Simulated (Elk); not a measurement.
Mg: Kohn–Sham core eigenvalues

```yaml
crystal:
  lattice:
    - [-1.83599, 1.83599, 1.67940]
    - [1.83599, -1.83599, 1.67940]
    - [1.83599, 1.83599, -1.67940]
  atoms:
    - { symbol: Mg, position: [0.00000, 0.00000, 0.00000] }
```

The cell is the one relaxed in the Materials Project (mp-1056351), not relaxed further here; entries there can be hypothetical.

These are results of DFT, PBE, all-electron APW+lo, Dirac cores, scalar-relativistic bands (Elk 11.2.3 with local patches), not measurements.

Sampling and basis: a Γ-centred 13×13×13 k mesh, Fermi–Dirac smearing of 0.0272 eV, R·Kmax = 8 on the mean sphere radius, lmax = 10, no spin polarisation; local orbitals for empty d or f shells were added to the species files; no run of a second program bears this one out, and levels, gaps and moments can depend on Elk's basis and start.

Levels are Kohn–Sham eigenvalues in eV below the Fermi level. Cores are solved by the Dirac equation on point nuclei, without Breit or QED terms; the bands are scalar-relativistic. These are initial-state values: measured binding energies are usually larger (except deep s levels of the heaviest atoms), while splittings and shifts carry over better.

(1) List the core levels of Mg.

Shifts from these values (positive: deeper below the Fermi level) under changes of the run:

```
               change  Mg 1s (eV)
volume scaled by 0.98       -0.04
    functional PBEsol       -3.07
volume scaled by 0.96       -0.08
volume scaled by 0.99       -0.02
volume scaled by 1.02       +0.04
volume scaled by 1.06       +0.11
volume scaled by 0.94       -0.12
volume scaled by 1.01       +0.02
volume scaled by 1.04       +0.08
```

Answers

(1) 1s 1255.71.

Cost: 10 timed runs behind this took 12 to 47 s of wall time each (median 31 s), on one thread of Arm Neoverse N1 or Intel Xeon 6975P-C (Granite Rapids). Launch command: `OMP_NUM_THREADS=1 elk`. The hosts were shared, so the times are rough.
